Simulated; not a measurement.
CaBi₆P₄O₂₀: do the settings matter for the field gradients?

Cell: a computed structure from the Materials Project (it need not be an observed phase).

```
Ca Bi P O
1.0
     6.98859    0.00000    0.00000
    -2.94594    7.11781    0.00000
    -0.57136   -3.19868    8.73418
Ca Bi P O
1 6 4 20
Direct
  0.00000 0.50000 0.00000
  0.80925 0.80353 0.32256
  0.33601 0.63167 0.51341
  0.43316 0.29043 0.08468
  0.56684 0.70957 0.91532
  0.66399 0.36833 0.48659
  0.19075 0.19647 0.67744
  0.34084 0.88943 0.25177
  0.65916 0.11057 0.74823
  0.94865 0.23374 0.23892
  0.05135 0.76626 0.76108
  0.44798 0.47229 0.63748
  0.14874 0.99909 0.83250
  0.34586 0.81213 0.07935
  0.22511 0.68545 0.75957
  0.51732 0.87530 0.35196
  0.89090 0.67137 0.85428
  0.48268 0.12470 0.64804
  0.05366 0.29756 0.41018
  0.63528 0.89122 0.69413
  0.85126 0.00091 0.16750
  0.77489 0.31455 0.24043
  0.94634 0.70244 0.58983
  0.55202 0.52771 0.36252
  0.87940 0.25216 0.72994
  0.31758 0.40892 0.90470
  0.65414 0.18787 0.92065
  0.68242 0.59108 0.09530
  0.10910 0.32863 0.14572
  0.36472 0.10878 0.30587
  0.12060 0.74784 0.27006
```

Atom numbers follow the list; atoms alike are taken as one site, whose name carries the number of the first.

Reference run. Computed with an electronic-structure code: DFT, PBE, plane waves and PAW, scalar-relativistic, 420 eV cutoff, Γ-centred 4×3×3 k-points, Fermi–Dirac smearing 0.02 eV.

Task: The input is changed as follows: `basis.ecutwfc`: not typed → 200 eV; `scf.eigensolver.kind`: not typed → davidson. What happens to V_zz (10²¹ V/m²) and η?

Result: 

```csv
site,atom,V_zz reference,η reference,V_zz changed,η changed
Ca,1,2.15,0.71,1.85,0.94
Bi2,2,-53.1,0.41,-52.9,0.42
Bi3,3,-34.9,0.37,-35.2,0.41
P8,8,-0.94,0.30,-0.96,0.41
P10,10,0.57,0.72,0.53,0.59
O12,12,-2.46,0.71,-1.49,0.73
O13,13,8.87,0.68,7.12,0.59
O14,14,8.71,0.13,7.03,0.12
O15,15,8.54,0.48,6.96,0.40
O16,16,9.33,0.28,7.47,0.23
O20,20,8.44,0.40,6.75,0.35
O26,26,-5.81,0.73,-3.85,0.78
```

The largest change of V_zz is on O26, from -5.81 to -3.85. In per cent, |V_zz| changes by -14 on Ca, 0 to +1 on Bi, -7 to +2 on P, -39 to -18 on O (all sites that start above 0.5). Where |V_zz| stays above 0.1, η moves most on Ca, from 0.71 to 0.94. The table leaves out 4 of the 16 sites, with |V_zz| up to 28.00; their tensors move by 1.71 at most along any direction. The statements above cover all sites. At these positions the changed run has forces up to 1.1 eV/Å, so its atoms aren't at their own equilibrium. SCF iterations: 9 and 11. New warnings: cutoff below recommended. In the changed run the cutoff of 200 eV lies below the one recommended for these PAW files, so its values aren't converged ones.

On the reference run: Spin–orbit coupling is left out, which by the program's warning shifts gradients at and beside heavy atoms such as Bi by some per cent, and by up to a factor of two.

Of two timed runs behind this (inputs of 31 atoms), the shorter took 1.7 min of wall time and the longer 2.2 min, on one thread of Arm Neoverse V2. Launch command: `dft run input.yaml --threads 1 --pin off --max-ram 3072MiB --backend cpu --events-out ev --progress --plain --runs-dir out`. The hosts were shared, so the times are rough. The program was a development build.
